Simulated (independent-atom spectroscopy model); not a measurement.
## Data sheet for EuGeAu from an independent-atom model

Density 10.482 g/cm³ (from a cell in the Crystallography Open Database); formula mass 422 g/mol; mass fractions Eu 36.0 %, Ge 17.2 %, Au 46.8 %.

**Photoelectron survey.** Simulated without chemical shifts from Dirac-Slater cross sections, dipole angular factors and TPP-2M paths; analyser transmission is flat. The TPP-2M gap parameter is set to 0, which shortens the paths if the solid is an insulator. Listed are full shells bound by more than 14 eV, with kinetic energy above 150 eV and area above 1 % of the strongest (a doublet is listed only if both partners pass the cuts on binding and kinetic energy, and then whole if its stronger partner passes 1 %); Auger lines and the 2s levels of N, O and F are left out, and shallow levels are bands in real solids.

Conditions: photon energy 1486.7 eV, 60° between source and analyser.

```
binding energy (eV)  assignment  relative intensity
               22.0       Eu 5p                 5.1
               29.2    Ge 3d5/2                 5.3
               29.8    Ge 3d3/2                 3.7
               32.0       Eu 5s                 1.8
               57.2    Au 5p3/2                 7.1
               74.2    Au 5p1/2                 3.0
               83.9    Au 4f7/2                58.8
               87.6    Au 4f5/2                46.2
              107.2       Au 5s                 3.1
              120.8    Ge 3p3/2                14.9
              124.9    Ge 3p1/2                 7.7
              127.7    Eu 4d5/2                35.0
              133.0    Eu 4d3/2                24.3
              180.1       Ge 3s                 7.6
              257.0    Eu 4p3/2                21.6
              284.0    Eu 4p1/2                 9.9
              335.1    Au 4d5/2                63.6
              353.2    Au 4d3/2                42.8
              360.0       Eu 4s                 8.2
              546.3    Au 4p3/2                28.0
              642.7    Au 4p1/2                 9.4
              762.1       Au 4s                 7.8
             1127.5    Eu 3d5/2               100.0
             1158.6    Eu 3d3/2                65.3
             1217.0    Ge 2p3/2                48.6
             1248.1    Ge 2p1/2                23.4
```

**X-ray fluorescence.** Simulated primary fluorescence of a thick homogeneous sample (Sherman equation, xraylib cascade cross sections); no secondary enhancement or detector response. Only a fixed set of main lines is modelled (Kα, Kβ; from Sc Lℓ, Lη, Lα, Lβ1-4,6,15, Lγ1-3; from Gd Mα and Mβ, which are rough), and Siegbahn partners within 80 eV are merged at their weighted mean. Lines under 1 keV or 0.3 % are left out.

Conditions: 17.479 keV photons, incidence 90°, take-off 30° from the surface.

| energy (keV) | assignment | relative intensity | depth (μm) |
| --- | --- | --- | --- |
| 2.121 | Au Mα1,2 | 1.7 | 0.25 |
| 2.203 | Au Mβ | 1.1 | 0.27 |
| 5.177 | Eu Lℓ | 0.36 | 0.99 |
| 5.843 | Eu Lα1,2 | 11.5 | 1.3 |
| 6.438 | Eu Lβ4 | 1.5 | 1.6 |
| 6.457 | Eu Lβ1 | 8.7 | 1.6 |
| 6.571 | Eu Lβ3 | 2.3 | 1.7 |
| 6.844 | Eu Lβ2,15 | 2.7 | 1.8 |
| 7.484 | Eu Lγ1 | 1.5 | 1.6 |
| 7.784 | Eu Lγ2,3 | 0.86 | 1.5 |
| 8.494 | Au Lℓ | 4.2 | 1.7 |
| 9.628 | Au Lα2 | 11.1 | 2.2 |
| 9.713 | Au Lα1 | 100.0 | 2.3 |
| 9.876 | Ge Kα1,2 | 80.3 | 2.3 |
| 10.309 | Au Lη | 1.9 | 2.6 |
| 10.980 | Ge Kβ1,3 | 14.2 | 2.9 |
| 11.101 | Ge Kβ2 | 0.32 | 3.0 |
| 11.160 | Au Lβ6 | 1.5 | 2.5 |
| 11.205 | Au Lβ4 | 6.3 | 2.5 |
| 11.443 | Au Lβ1 | 73.1 | 2.7 |
| 11.583 | Au Lβ2,15 | 24.9 | 2.7 |
| 11.610 | Au Lβ3 | 7.8 | 2.7 |
| 13.382 | Au Lγ1 | 15.1 | 2.8 |
| 13.709 | Au Lγ2 | 1.8 | 2.9 |
| 13.807 | Au Lγ3 | 2.0 | 2.6 |

The depth is the 1/e sampling depth of each line in this geometry.

**Photon attenuation.** Computed as the mass-weighted sum of elemental attenuation coefficients from the Elam tables.

```
hν (keV)  μ/ρ (cm²/g)  half-value layer (mm)  photo (%)  coherent (%)  incoherent (%)
    1.68         3153               0.000210       99.7           0.3             0.0
    9.36        184.8                0.00358       97.8           2.2             0.0
      10        156.4                0.00423       97.5           2.4             0.0
      40        9.558                 0.0692       91.9           7.1             1.1
      50        10.63                 0.0622       94.5           4.5             1.0
      80        3.151                  0.210       89.4           7.1             3.4
     115        2.525                  0.262       91.0           4.8             4.2
   140.5        1.528                  0.433       87.8           5.6             6.7
     150        1.300                  0.509       86.4           5.8             7.8
     356       0.2073                   3.19       53.9           7.4            38.6
```
